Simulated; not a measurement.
Runs of the program on CdSe. Symmetry: Fm-3m, No. 225, cubic system. The conventional cell has a = 5.748 Å, b = 5.748 Å, c = 5.748 Å, α = 90.00°, β = 90.00°, γ = 90.00°. Cd (site symmetry m-3m) is surrounded by 6 Se at 2.87 Å. Se (site symmetry m-3m) has 6 Cd at 2.87 Å as nearest neighbours. Measurements of this composition are mostly on another form, of space group No. 186.

```csv
level,gap on the mesh (eV),pressure (GPa),relaxed volume (Å³/atom)
BLYP+D4,none,0.0,(b)
RPBE+D3(BJ),none,0.0,19.40
BLYP+D3(BJ),none,0.0,22.79
PBEsol+D3(BJ),none,0.0,21.48
PBEsol+D4,none,0.0,(a)
revPBE+D3(BJ),none,0.0,22.25
RPBE+D4,none,0.0,22.40
revPBE+D4,none,0.0,22.47
```

Alike in all rows: task relaxation of cell and atoms; potentials or basis built-in PAW; no spin polarisation; cell relaxed; k mesh 8 × 8 × 8; cutoff (eV) 420; smearing fermi-dirac 0.05 eV.

Q: Estimate the missing entries.

A: (a) 21.79; (b) 23.22.

Caveats: the plane-wave basis is chosen anew once the cell has moved, so the energies of steps on either side of that aren't comparable; pairwise dispersion overbinds metals, which lowers pressure and volume; the PAW data sets come from PBE, with cores solved anew for the run's functional, which leaves a small shift of forces and pressure; the volume moved by over 15 % (some runs).

A k mesh can miss the band edges, and the runs leave out spin-orbit coupling on Cd, Se.

A gap of «none» marks a metal or a gap under the smearing width.

Runs at the PBE level aren't shown here.

Cost: 8 timed runs behind this (inputs of 2 atoms) needed 3.5 to 5 s of wall time each (median 4.4 s), on 2 threads of Arm Neoverse V2. Of these: BLYP+D4 cell relaxation, 3.5 s; revPBE+D3(BJ) cell relaxation, 4 s; BLYP+D3(BJ) cell relaxation, 4.3 s; revPBE+D4 cell relaxation, 4.4 s; PBEsol+D4 cell relaxation, 4.9 s; RPBE+D3(BJ) cell relaxation, 5 s. The times give a sense of scale, and aren't a controlled comparison. The hosts were shared, and the program was a development build.
